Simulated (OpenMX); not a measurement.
**NbRh in OpenMX: convergence with criterion**

Input of the first run (criterion 1.0e-3); the others differ in this setting and in those tied to it:

NbRh.dat

```
System.CurrrentDirectory             ./
System.Name                          NbRh
DATA.PATH                            ./DFT_DATA13
level.of.stdout                      1
level.of.fileout                     0
Species.Number                       2
<Definition.of.Atomic.Species
  Rh  Rh7.0-s3p2d1           Rh_PBE13
  Nb  Nb7.0-s3p2d1           Nb_PBE13
Definition.of.Atomic.Species>

Atoms.Number                         2
Atoms.SpeciesAndCoordinates.Unit     FRAC
<Atoms.SpeciesAndCoordinates
    1  Rh    0.5037720000    0.4990940000    0.4997920000   7.500  7.500
    2  Nb   -0.0009800000    0.0088860000   -0.0006570000   6.500  6.500
Atoms.SpeciesAndCoordinates>

Atoms.UnitVectors.Unit               Ang
<Atoms.UnitVectors
     2.8420000000    0.0000000000    0.0000000000
     0.0000000000    2.8420000000    0.0000000000
     0.0000000000    0.0000000000    3.8090000000
Atoms.UnitVectors>

scf.XcType                           GGA-PBE
scf.SpinPolarization                 off
scf.ElectronicTemperature            580.226
scf.energycutoff                     400.0
scf.maxIter                          100
scf.EigenvalueSolver                 band
scf.Kgrid                            7 7 5
scf.Mixing.Type                      rmm-diisk
scf.Init.Mixing.Weight               0.05
scf.Min.Mixing.Weight                0.001
scf.Max.Mixing.Weight                0.3
scf.Mixing.History                   25
scf.Mixing.StartPulay                8
scf.criterion                        1.0e-3
scf.stress.tensor                    on
MD.Type                              nomd
```

Potentials or basis: OpenMX 2013 PBE set, Rh7.0-s3p2d1, Nb7.0-s3p2d1, grid cutoff 400 Ry.

Launch:

```sh
$ openmx NbRh.dat -nt 1 > NbRh.std
```

The cell isn't the ideal one: atoms moved at random, drawn with an rms of 0.02 Å.

Hardware: 1 thread of Intel(R) Xeon(R) 6975P-C (Granite Rapids) (shared host).

| criterion | energy less the tightest run, at zero smearing (meV/atom) | SCF cycles | CPU time (s) | peak memory (GiB) |
| --- | --- | --- | --- | --- |
| 1.0e-3 | -0.21 | 12 | 77 | 0.61 |
| 1.0e-4 | 0.04 | 13 | 77 | 0.61 |
| 1.0e-5 | 0.04 | 13 | 81 | 0.61 |
| 1.0e-6 | 0.00 | 15 | 85 | 0.61 |
| 1.0e-7 | 0.00 | 15 | 85 | 0.61 |
| 1.0e-8 | 0.00 | 18 | 91 | 0.61 |
| 1.0e-9 | 0.00 | 18 | 90 | 0.61 |
| 1.0e-10 | 0.00 | 20 | 90 | 0.61 |

Against the tightest run, the energy stays within 1 meV/atom from 1.0e-3 on. The tightest run that finished is the yardstick and may itself not be fully converged.

Caveat, for the tightest run too: the basis of atomic orbitals isn't converged, which shifts pressures, moduli and gaps.
